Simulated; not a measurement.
MoN2:

```xyz
6
Lattice="5.3647 -1.8690 0.0000 5.3647 1.8690 0.0000 -1.5858 0.0000 3.8732" Properties=species:S:1:pos:R:3 pbc="T T T"
Mo    6.1302    0.0000    1.1923
Mo    3.0134    0.0000    2.6809
N     4.9368    0.0000    3.2725
N     4.2068    0.0000    0.6007
N     8.0594    0.0000    2.1556
N     1.0842    0.0000    1.7177
```

The cell comes from a database or a generator and needn't be the stable form of this composition.

```yaml
Program: an electronic-structure code
Task: relaxation of cell and atoms
Functional: PBE
Potentials_or_basis: built-in PAW
Cutoff: "420 eV (not typed: the program's choice for these potentials)"
k_mesh: 8 × 8 × 7
Occupations: fermi-dirac, width 0.05 eV
Spin: no spin polarisation
```

At the start: volume 12.95 Å³/atom.

**Question.** Where does the relaxation end?

**Answer.** It ends after 15 steps and the volume is 12.72 Å³/atom (-1.7 %); space group C2/m (No. 12, to 0.05 Å).

Step by step:
```csv
step,energy change (eV),largest force (eV/Å),volume (Å³)
1,0.0000,0.4193,77.67
2,-0.0320,0.1542,76.53
3,-0.0466,0.1885,76.43
4,-0.0481,0.5597,76.68
5,-0.0610,0.1448,76.76
6,-0.0655,0.1063,76.42
7,-0.0675,0.0371,76.41
8,-0.0677,0.0099,76.45
9,-0.0679,0.0100,76.41
10,-0.0679,0.0036,76.41
11,-0.0656,0.0033,76.41
12,-0.0659,0.0105,76.32
13,-0.0658,0.0039,76.35
14,-0.0659,0.0008,76.34
15,-0.0657,0.0008,76.34
```

Final structure:
```
Mo N
1.0
     5.28029   -1.88151    0.09490
     5.28029    1.88151    0.09490
    -1.49230    0.00000    3.81542
Mo N
2 4
Direct
  0.61915 0.61915 0.30358
  0.38085 0.38085 0.69642
  0.58218 0.58218 0.83143
  0.41782 0.41782 0.16857
  0.82764 0.82764 0.60070
  0.17236 0.17236 0.39930
```

Caveat: the plane-wave basis is chosen anew once the cell has moved, so the energies of steps on either side of that aren't comparable; the pressure holds a Pulay correction of +0.5 GPa for the finite cutoff.

Timing: the PBE cell relaxation behind this (6 atoms in its input) needed 2.3 min (wall time) on 2 threads of Intel Xeon Platinum 8375C (Ice Lake), with a peak memory of 0.58 GiB. The command was `dft run input.yaml --threads 2 --pin off --max-ram 5632MiB --backend cpu --events-out ev --progress --plain --runs-dir out`. The host was shared, so the time is rough. The program was a development build.
